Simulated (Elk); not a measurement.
Write an ASE script for Elk 11.2.3 (patched build) that does the following.

```
Task                : equation of state
Functional          : PBEsol
Dispersion          : D3(BJ)
Potentials or basis : APW+lo converged
rgkmax              : 10
k mesh              : 11 × 11 × 11
Occupations         : fermi-dirac, width 0.05 eV
Spin                : no spin polarisation
Muffin-tin radii    : W 2.33, N 1.49 bohr
gmaxvr              : 20
lmaxapw             : 10
lmaxo               : 8
nrmtscf             : 1.5
nxlo                : 2
lorbcnd             : yes
nempty              : 8
epspot              : 1e-06
epsengy             : 1e-05
maxscl              : 120
tforce              : yes
```

The system is WN2.

```xyz
3
Lattice="1.4450 0.8343 5.4667 -1.4450 0.8343 5.4667 0.0000 -1.6685 5.4667" Properties=species:S:1:pos:R:3 pbc="T T T"
W     0.0000    0.0000    0.0000
N     0.0000    0.0000   13.4972
N     0.0000    0.0000    2.9028
```

The input as run:

run.py

```python
from ase.io import read
from dftd3.ase import DFTD3
from dftd4.ase import DFTD4
from ase.calculators.elk import ELK, ElkProfile

atoms = read("WN2.xyz", format="extxyz")
params = {
    'tasks': [[0]],
    'xctype': 22,
    'ngridk': [11, 11, 11],
    'rgkmax': 10.0,
    'gmaxvr': 20.0,
    'lmaxapw': 10,
    'lmaxo': 8,
    'nrmtscf': 1.5,
    'nxlo': 2,
    'lorbcnd': True,
    'nempty': 8,
    'epspot': 1e-06,
    'epsengy': 1e-05,
    'maxscl': 120,
    'stype': 3,
    'swidth': 0.001837466,
    'tforce': True,
}
atoms.calc = ELK(profile=ElkProfile(command="elk", sppath="./"), directory=".", **params)
print("forces (eV/A)")
print(atoms.get_forces().round(5))
print("energy (eV)", atoms.get_potential_energy())
for name, calc in [('D3', DFTD3(method='pbesol', damping='d3zero')), ('D3(BJ)', DFTD3(method='pbesol', damping='d3bj')), ('D4', DFTD4(method='pbesol'))]:
    copy = atoms.copy()
    copy.calc = calc
    print("dispersion", name, "energy (eV)", copy.get_potential_energy())
print("Fermi level (eV)", atoms.calc.get_fermi_level())
```

Potentials or basis: APW+lo converged.

The run is started by

```sh
$ OMP_NUM_THREADS=4 python run.py
```

Results of the run:

The equilibrium volume is outside the volumes run.

Wall time 77 min on 4 threads of Arm Neoverse N1, with other jobs on the host.
